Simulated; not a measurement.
# TmSb (Fm-3m): notebook

The runs below take TmSb through relaxation of cell and atoms, with PBEsol+U.

All numbers are computed with an electronic-structure code; they aren't measurements. Logs are shortened: lines on timing, memory, paths and dates and some standing lists are left out, and cuts for length are marked.

## 1. The crystal as given

The structure is cubic, space group Fm-3m (No. 225). The conventional cell has a = 6.105 Å, b = 6.105 Å, c = 6.105 Å, α = 90.00°, β = 90.00°, γ = 90.00°. Tm (site symmetry m-3m) has 6 Sb at 3.05 Å as nearest neighbours. Sb (site symmetry m-3m) has 6 Tm at 3.05 Å as nearest neighbours.

## 2. Relaxation of cell and atoms, PBEsol+U, collinear spin, ferromagnetic start

Contents of input.yaml:

```yaml
crystal:
  lattice:
    - [0.0, 3.0527, 3.0527]
    - [3.0527, 0.0, 3.0527]
    - [3.0527, 3.0527, 0.0]
  atoms:
    - { symbol: Tm, position: [0.5, 0.5, 0.5], spin: 2.0 }
    - { symbol: Sb, position: [0.0, 0.0, 0.0] }
hamiltonian:
  xc: pbesol
  pseudopotentials: { kind: paw }
  hubbard: { sites: [{ species: Tm, l: f, u_eff: 1.0 }] }
magnetization:
  spin_polarized: true
kpoints:
  mp_grid: { grid: [8, 8, 8] }
scf:
  occupations: { method: fermi_dirac, width: 0.05 }
output:
  forces: true
  stress: true
  eigenvalues: true
relax:
  f_tol: 0.01
  max_steps: 40
  cell: { stress_tol: 0.05 }
```

Potentials or basis: built-in PAW.

Run with:

```bash
$ dft run input.yaml --threads 2 --pin off --max-ram 5632MiB --backend cpu --events-out ev --progress --plain --runs-dir out
```

Output:

```text
Warning: RAYON_NUM_THREADS=2 ignored (pool sized by the plan → 2); use --threads N
Tm: projections on atomic orbitals take those of the free atom [Kr 4d10] 4f13 5s2 5p6 5d0 6s2, of charge +0.00 (hamiltonian.pseudopotentials.projection_atoms); the dataset's partial waves leave at most 2.0e-4 of an orbital's norm unspanned inside its sphere
Sb: projections on atomic orbitals take those of the free atom [Kr] 4d10 5s2 5p3, of charge +0.00 (hamiltonian.pseudopotentials.projection_atoms); the dataset's partial waves leave at most 3.6e-6 of an orbital's norm unspanned inside its sphere
Engine: dft, aarch64-unknown-linux-gnu
Pseudopotentials: kind: paw
Pseudopotential: Tm, paw, valence charge 23, recommended cutoff 420 eV (normal), Tm.paw
Pseudopotential: Sb, paw, valence charge 15, recommended cutoff 420 eV (normal), Sb.paw
Functional definition: PBEsol
  exchange = pbesol_x
  correlation = pbesol_c
Crystal: 2 atoms, lattice volume = 56.896 Å³
Basis set: ecut = 420 eV, 1139 PW (Γ), exchange–correlation on 60×60×60 points (8 copies of the dense FFT grid, shifted against one another)
Bands: 24, of which v1, the nominal top of the filled ones, is band 19 counted from 1 (18 counted from 0)
Symmetry: 48 space group operations
Space group: Fm-3m (ITA 225), of the structure as read, at distance tolerance 3.8e-5 Å
Magnetic group: BNS 225.116 (UNI 1618), of the structure as read, at distance tolerance 3.8e-5 Å
k-points: 29 of 512
Non-local potential: Tm, projectors of the file, l = 0: 3, l = 1: 2, l = 2: 2, l = 3: 3
Non-local potential: Sb, projectors of the file, l = 0: 2, l = 1: 2, l = 2: 2, l = 3: 2
PAW form: soft (Blöchl's): semilocal exchange-correlation on the pseudo side does not see the compensation charge
PAW frozen core: Tm, regenerated for the run's functional, and the local potential with it (the file was generated under x = pbe(κ = 0.804, μ = 0.2195149727645171), c = pbe(β = 0.06672455060314922))
PAW frozen core: Sb, regenerated for the run's functional, and the local potential with it (the file was generated under x = pbe(κ = 0.804, μ = 0.2195149727645171), c = pbe(β = 0.06672455060314922))
PAW one-centre angular grid: Tm, 590 points (default); XC on 64 Gauss nodes
PAW one-centre angular grid: Sb, 590 points (default); XC on 64 Gauss nodes
Initial density: superposition of atomic densities (chi_scale 0.1, normalization cell, long waves kept (reshape's long-wave potential 0.00 eV rms))
Starting moments: Σ|m| = 2 μB on 1 of 2 sites
Initial wavefunctions: pseudopotential atomic-orbital guess
Functional: x = pbesol(κ = 0.804, μ = 0.12345679012345678), c = pbesol(β = 0.046)
SCF iter   1: F=—  HF=-19208.205428 eV  |F-HF|=—  |Δ(HF+E_count)|=         —  Δρ=2.27e-1 (↑3.67e-2 ↓2.27e-1)  dr2=3.23e1  dr2_m=5.25e0  M=0.363 μB ∫|m|=0.363 μB  β_m=0.30  ethr=3.10e-3  ⟨swp⟩=5.5  Hψ=5865  notcnv=0
preconditioner: auto → Kerker (q_TF=auto, 2.551 Å⁻¹)  [metal: Δε(μ)=0.004 eV  Ē_g=15.986 eV  σ=0.050 eV  W_gap=0.02  n_scr=14 (ndim 8)  ℏωp=29.5 eV  f_vac=0.000  D(μ)=3.72/eV (n_scr^D=50)]
spin=Collinear: Kerker preconditioning applied to the charge; magnetization (m = ρ↑ − ρ↓) channel mixes plain (no charge-response kernel on spin).
SCF iter   2: F=—  HF=-19211.225657 eV  |F-HF|=—  |Δ(HF+E_count)|=    3.02e0  Δρ=4.13e-1 (↑5.19e-2 ↓4.13e-1)  dr2=7.44e1  dr2_m=1.76e1  M=3.248 μB ∫|m|=3.315 μB  β_m=1.00  ethr=3.10e-3  ⟨swp⟩=5.5  Hψ=12540  notcnv=0
automatic band count: the SCF goes on with 28 bands, as 24 were too few: the levels above may hold too much charge
SCF iter   3: F=—  HF=-19200.985299 eV  |F-HF|=—  |Δ(HF+E_count)|=    1.02e1  Δρ=3.14e-1 (↑1.38e-1 ↓3.14e-1)  dr2=1.65e1  dr2_m=2.65e1  M=0.483 μB ∫|m|=0.577 μB  β_m=0.30  ethr=3.10e-3  ⟨swp⟩=4.2  Hψ=5543  notcnv=0  defer=91
SCF iter   4: F=—  HF=-19203.760784 eV  |F-HF|=—  |Δ(HF+E_count)|=    2.78e0  Δρ=1.05e-1 (↑1.05e-1 ↓9.70e-2)  dr2=1.63e1  dr2_m=1.33e-2  M=2.151 μB ∫|m|=2.237 μB  β_m=0.30  ethr=3.10e-3  ⟨swp⟩=3.6  Hψ=4122  notcnv=0  defer=120
SCF iter   5: F=—  HF=-19204.006124 eV  |F-HF|=—  |Δ(HF+E_count)|=   2.45e-1  Δρ=8.27e-2 (↑8.27e-2 ↓2.65e-2)  dr2=4.60e0  dr2_m=4.38e-1  M=1.898 μB ∫|m|=1.908 μB  β_m=0.30  ethr=3.10e-3  ⟨swp⟩=3.0  Hψ=3561  notcnv=0  defer=119
SCF iter   6: F=—  HF=-19204.551491 eV  |F-HF|=—  |Δ(HF+E_count)|=   5.45e-1  Δρ=1.42e-1 (↑5.33e-2 ↓1.42e-1)  dr2=3.52e0  dr2_m=4.92e0  M=1.041 μB ∫|m|=1.043 μB  β_m=0.30  ethr=3.10e-3  ⟨swp⟩=3.0  Hψ=3675  notcnv=0  defer=130
SCF iter   7: F=—  HF=-19204.763489 eV  |F-HF|=—  |Δ(HF+E_count)|=   2.12e-1  Δρ=3.28e-2 (↑3.25e-2 ↓3.28e-2)  dr2=1.87e0  dr2_m=2.28e-3  M=1.857 μB ∫|m|=1.860 μB  β_m=1.00  ethr=3.10e-3  ⟨swp⟩=3.2  Hψ=3205  notcnv=0  defer=122
SCF iter   8: F=—  HF=-19204.892361 eV  |F-HF|=—  |Δ(HF+E_count)|=   1.29e-1  Δρ=2.94e-2 (↑2.94e-2 ↓1.87e-2)  dr2=9.95e-1  dr2_m=1.99e-2  M=1.793 μB ∫|m|=1.799 μB  β_m=0.30  ethr=3.10e-3  ⟨swp⟩=1.1  Hψ=2100  notcnv=0  defer=123
SCF iter   9: F=—  HF=-19204.995789 eV  |F-HF|=—  |Δ(HF+E_count)|=   1.03e-1  Δρ=2.46e-2 (↑2.46e-2 ↓6.25e-3)  dr2=2.16e-1  dr2_m=1.07e-1  M=1.650 μB ∫|m|=1.658 μB  β_m=0.30  ethr=2.62e-3  ⟨swp⟩=1.1  Hψ=1523  notcnv=0  defer=123
Mixer restart at iter 9: flushing history
[... 157 lines left out ...]
SCF iter   3: F=—  HF=-19205.202830 eV  |F-HF|=—  |Δ(HF+E_count)|=   1.23e-4  Δρ=4.25e-4 (↑4.80e-5 ↓4.25e-4)  dr2=9.17e-5  dr2_m=2.08e-5  M=1.434 μB ∫|m|=1.444 μB  ethr=6.12e-7  ⟨swp⟩=2.0  Hψ=9285  notcnv=0
SCF iter   4: F=—  HF=-19205.202826 eV  |F-HF|=—  |Δ(HF+E_count)|=   4.51e-6  Δρ=3.56e-5 (↑3.75e-6 ↓3.56e-5)  dr2=5.88e-7  dr2_m=1.52e-7  M=1.437 μB ∫|m|=1.447 μB  ethr=4.77e-7  ⟨swp⟩=1.0  Hψ=7800  notcnv=0
SCF iter   5: F=-19205.202826 eV  HF=-19205.202826 eV  |F-HF|=6.00e-9  |Δ(HF+E_count)|=   2.35e-8  Δρ=4.76e-6 (↑6.25e-7 ↓4.76e-6)  dr2=8.42e-9  dr2_m=3.62e-9  M=1.438 μB ∫|m|=1.447 μB  ethr=2.63e-10  ⟨swp⟩=2.1  Hψ=8965  notcnv=0
SCF iter   6: F=-19205.202826 eV  HF=-19205.202826 eV  |F-HF|=5.74e-9  |Δ(HF+E_count)|=  1.31e-10  Δρ=4.75e-6 (↑6.63e-7 ↓4.75e-6)  dr2=8.19e-9  dr2_m=3.66e-9  M=1.438 μB ∫|m|=1.447 μB  ethr=2.22e-11  ⟨swp⟩=2.0  Hψ=12519  notcnv=0
SCF 2 converged in 6 iterations: F = -19205.202826 eV  dr2 = 8.19e-9
Symmetry: 8 space group operations
k-points: 78 of 512
iter 1 solved again at ethr=1.37e-10 eV; its pass at ethr=2.63e-6 eV (dr2=5.22e-8 eV) is discarded
SCF iter   1: F=—  HF=-19205.202425 eV  |F-HF|=—  |Δ(HF+E_count)|=         —  Δρ=8.85e-6 (↑3.52e-6 ↓8.85e-6)  dr2=5.21e-8  dr2_m=5.72e-9  M=1.433 μB ∫|m|=1.442 μB  ethr=1.37e-10  ⟨swp⟩=1.2  Hψ=23984  notcnv=0
spin=Collinear: Kerker preconditioning applied to the charge; magnetization (m = ρ↑ − ρ↓) channel mixes plain (no charge-response kernel on spin).
SCF iter   2: F=—  HF=-19205.202311 eV  |F-HF|=—  |Δ(HF+E_count)|=   1.14e-4  Δρ=1.32e-4 (↑3.98e-5 ↓1.32e-4)  dr2=6.76e-6  dr2_m=1.95e-6  M=1.434 μB ∫|m|=1.443 μB  ethr=2.63e-6  ⟨swp⟩=1.8  Hψ=16167  notcnv=0
SCF iter   3: F=—  HF=-19205.202425 eV  |F-HF|=—  |Δ(HF+E_count)|=   1.14e-4  Δρ=9.86e-6 (↑2.50e-6 ↓9.86e-6)  dr2=4.24e-8  dr2_m=1.21e-8  M=1.433 μB ∫|m|=1.443 μB  ethr=2.63e-10  ⟨swp⟩=3.2  Hψ=14095  notcnv=0
SCF iter   4: F=-19205.202425 eV  HF=-19205.202425 eV  |F-HF|=2.89e-9  |Δ(HF+E_count)|=   5.04e-8  Δρ=2.41e-6 (↑2.16e-7 ↓2.41e-6)  dr2=2.72e-9  dr2_m=7.33e-10  M=1.433 μB ∫|m|=1.442 μB  ethr=2.62e-10  ⟨swp⟩=1.0  Hψ=9360  notcnv=0
SCF converged after 9 iterations
Magnetization: 1.4330 μB (19.7165 up, 18.2835 down)
Absolute magnetization: 1.4383 μB (∫|ρ↑−ρ↓|, with the PAW one-centre terms)
Spin contamination: 0.0351 ħ² per cell (⟨S²⟩ above its minimum at these occupations)
Per-site moments (μB) at R_I (Å): [(1.4047317452400152, 1.2656511874300733), (0.007975136826508111, 1.2656511874300733)]
Free energy (F): -19205.202425 eV
Harris-Foulkes:  -19205.202425 eV  (|F-HF|=2.18e-11)
Internal energy: -19205.163018 eV  (E = F + TS)
E sigma→0 (E₀):  -19205.182722 eV
Entropy (-TS):   -0.039407 eV (-19.703 meV/atom)
Fermi energy:    10.687677 eV
--- Per-component energies (eV) ---
  E_band       = -144.582089
  E_kinetic    = 565.502090
  E_local      = -7747.757483  (includes V_loc(G=0)·N_el)
  E_nonlocal   = 1849.654234
  E_hartree    = 3312.109196
  E_xc         = -304.843268
  E_vxc        = -294.840758  (∫ρ·V_xc dr)
  E_hubbard    = 0.193739  (on-site DFT+U / exact-exchange correction)
  E_vhub       = -5.895952  (the Hubbard potential's part of the band-sum identity)
  E_paw        = -11943.180374  (= ΣΔE_a)
  E_vpaw       = -1135.462402  (= ΣTr[D̂ρ^β])
  E_aug_tail   = 0.000013  (compensation charges beyond the density's cutoff)
  E_ewald      = -4938.220894
  E_core_change = 1.379728  (= ΣΔE_core)
  E_smearing   = -0.039407  (= −TS)
  E_closure    = 0.000000  (closes the sum)
  Σ components = -19205.202425   (vs F -19205.202425, Δ=0.00e0)
--- Forces (eV/Å), atoms counted from 1 ---
  atom   1  Tm     0.00000000    -0.00000000     0.00000000
  atom   2  Sb    -0.00000000    -0.00000000     0.00000000
  max |Σ_I F_I| component: 9.05e-29 eV/Å
--- Stress (GPa, compression-positive) ---
       -0.007638       0.000000       0.000000
       -0.000000      -0.007638      -0.000000
       -0.000000      -0.000000      -0.007638
  P = ⅓ Tr σ = -0.0076 GPa (-0.076 kbar)
--- Band table (eV; the first three rows and the last of 58) ---
  k-point 0 ↑: bands = ["-39.2695", "-16.8592", "-16.8592", "-16.8278", "-16.8278", "-16.8278", "-12.4301", "-12.4301", "-12.4301", "1.1366", "8.1777", "9.1392", "9.1392", "9.1392", "9.3043", "9.3043", "9.3043", "12.2792", "12.2792", "12.2792", "13.0945", "13.0945", "13.0945", "14.0345", "14.0345", "15.0244", "18.0990", "23.1197"]
  k-point 1 ↑: bands = ["-39.2692", "-16.8606", "-16.8606", "-16.8277", "-16.8273", "-16.8273", "-12.4442", "-12.4284", "-12.4284", "1.3106", "8.1807", "9.0899", "9.1470", "9.1470", "9.2978", "9.2978", "9.3047", "10.9018", "11.5337", "11.5337", "13.4053", "13.4053", "13.4402", "14.9362", "14.9362", "16.1591", "18.6929", "21.4522"]
  k-point 2 ↑: bands = ["-39.2685", "-16.8640", "-16.8640", "-16.8275", "-16.8262", "-16.8262", "-12.4777", "-12.4243", "-12.4243", "1.7883", "8.1865", "8.6280", "9.1740", "9.1740", "9.2832", "9.2832", "9.3054", "9.5533", "10.6292", "10.6292", "13.6262", "14.0039", "14.0039", "16.5420", "16.5420", "17.5855", "19.3354", "20.7627"]
  k-point 28 ↓: bands = ["-38.6659", "-16.8621", "-16.8564", "-16.8243", "-16.8243", "-16.8200", "-12.0667", "-12.0667", "-12.0331", "2.7005", "8.9102", "8.9149", "8.9149", "9.9902", "9.9902", "10.1190", "10.4977", "10.4977", "10.5258", "11.5202", "14.5260", "14.5260", "14.5584", "16.4906", "16.8252", "19.3210", "20.3588", "20.8108"]
--- Relaxed structure (3 steps of the walk, 3 accepted, 1 SCFs on fresh bases) ---
  F+E_penalty+E_count = -19205.20242532 eV   max|allowed force component| = 4.733e-29 eV/Å   (the final SCF, on the basis selected at the relaxed cell)
  cell:  # Å, volume = 57.7697 Å³
    - [-6.878752244409047e-34, 3.0682453028607837, 3.0682453028607837]
    - [3.0682453028607837, -5.095372032895589e-34, 3.0682453028607837]
    - [3.0682453028607837, 3.0682453028607837, -2.8024546180925743e-34]
  atoms:
    - { symbol: Tm, position: [0.5, 0.5, 0.5] }
    - { symbol: Sb, position: [7.22899311445214e-36, -5.2574495378772677e-36, -6.571811922337022e-36] }
```

Wall time 71 s (2 threads of Arm Neoverse V2, shared host); peak memory 0.92 GiB.

Results:

* Free energy: -19205.2024 eV
* Relaxed volume: 28.88 Å³/atom
* Relaxed cell: a = 4.339 Å, b = 4.339 Å, c = 4.339 Å, α = 60.00°, β = 60.00°, γ = 60.00°
* Space group after relaxing (to 0.05 Å): Fm-3m (No. 225)
* Energy gained by relaxing: 1.0 meV/atom
* Ionic steps: 5
* Pressure after relaxing: 0.0 GPa
* Band gap on the k mesh: none (metal or under the smearing width)
* Net moment: 1.43 μB per cell
* Absolute moment: 1.44 μB per cell
* Site moments: Tm +1.40; Sb +0.01 μB

Step by step:
```
step  energy change (eV)  largest force (eV/Å)  volume (Å³)
   1              0.0000                0.0000        56.90
   2             -0.0014                0.0000        58.14
   3             -0.0018                0.0000        57.77
   4             -0.0020                0.0000        57.77
   5             -0.0020                0.0000        57.77
```

Final structure:
```cif
data_structure
_symmetry_space_group_name_H-M 'P 1'
_symmetry_Int_Tables_number 1
_cell_length_a 4.3392
_cell_length_b 4.3392
_cell_length_c 4.3392
_cell_angle_alpha 60.000
_cell_angle_beta 60.000
_cell_angle_gamma 60.000
_cell_volume 57.77
loop_
_atom_site_label
_atom_site_type_symbol
_atom_site_fract_x
_atom_site_fract_y
_atom_site_fract_z
_atom_site_occupancy
Tm1 Tm 0.50000 0.50000 0.50000 1
Sb1 Sb 0.00000 0.00000 0.00000 1
```

Levels at points of the mesh, in eV from the Fermi level:
Spin up:
| k point | band 18 | band 19 | band 20 | band 21 | band 22 | band 23 |
| --- | --- | --- | --- | --- | --- | --- |
| (0.00, 0.00, 0.00) | 1.59 | 1.59 | 1.59 | 2.41 | 2.41 | 2.41 |
| (0.00, 0.00, -0.50) | -1.38 | -0.92 | -0.92 | 4.17 | 4.56 | 4.70 |
| (0.00, -0.50, -0.50) | -1.41 | 0.07 | 0.07 | 0.58 | 3.07 | 4.41 |
Spin down:
```csv
k point,band 15,band 16,band 17,band 18,band 19,band 20,band 21,band 22,band 23,band 24
"(0.00, 0.00, 0.00)",-0.44,-0.44,0.77,1.74,1.74,1.74,2.52,2.52,2.52,3.40
"(0.00, 0.00, -0.50)",-0.71,-0.66,-0.20,-0.17,-0.17,0.81,4.26,4.71,4.87,4.87
"(0.00, -0.50, -0.50)",-0.35,-0.35,-0.19,0.34,0.34,0.66,0.83,3.15,4.47,5.80
```

Eigenvalues of the final occupation matrices:
| site | spin | trace | eigenvalues |
| --- | --- | --- | --- |
| site 1 | 1 | 6.97 | 0.99 0.99 0.99 1.00 1.00 1.00 1.00 |
| site 1 | 2 | 5.60 | 0.00 0.87 0.87 0.87 0.99 0.99 0.99 |

Caveat: the magnetic or orbital state may not be the lowest; the plane-wave basis is chosen anew once the cell has moved, so the energies of steps on either side of that aren't comparable; spin-orbit coupling is left out, which moves the levels of the heavy elements; the PAW data sets come from PBE, with cores solved anew for the run's functional, which leaves a small shift of forces and pressure.

[end of part 1 of 2]
